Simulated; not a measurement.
Take a crystal in which In has been replaced by B on all its sites, with the cell rescaled by a rough guess (in some cases also distorted within its space group) and nothing relaxed:

```
B Pt
1.0
     1.40772    0.81275    3.85070
    -1.40772    0.81275    3.85070
     0.00000   -1.62550    3.85070
B Pt
1 1
Direct
  0.50000 0.50000 0.50000
  0.00000 0.00000 0.00000
```

Theory: DFT PBE, scalar-relativistic, plane waves, PAW.

Cutoff 420 eV; k points 18×18×18 on the computed 2-atom cell (Γ-centred); Gaussian smearing, width 0.10 eV; no spin polarisation.

Will this cell want to expand or contract, and how hard?

The pressure is -25.0 GPa (positive in compression), so the cell would contract.

Is it a metal on this mesh?

Yes, a band crosses the Fermi level.

What is its energy against the elements in their standard states?

+0.730 eV/atom at this unrelaxed geometry, with the elements in the same functional.

Spin-orbit coupling is left out, which matters for the bands of heavy elements.

Time and hardware: 3 timed runs behind this took 0.82 to 13 s of wall time each, on 1 to 8 threads (processor not recorded). Among them: PBE single point, 13 s on one thread. The program was a development build.
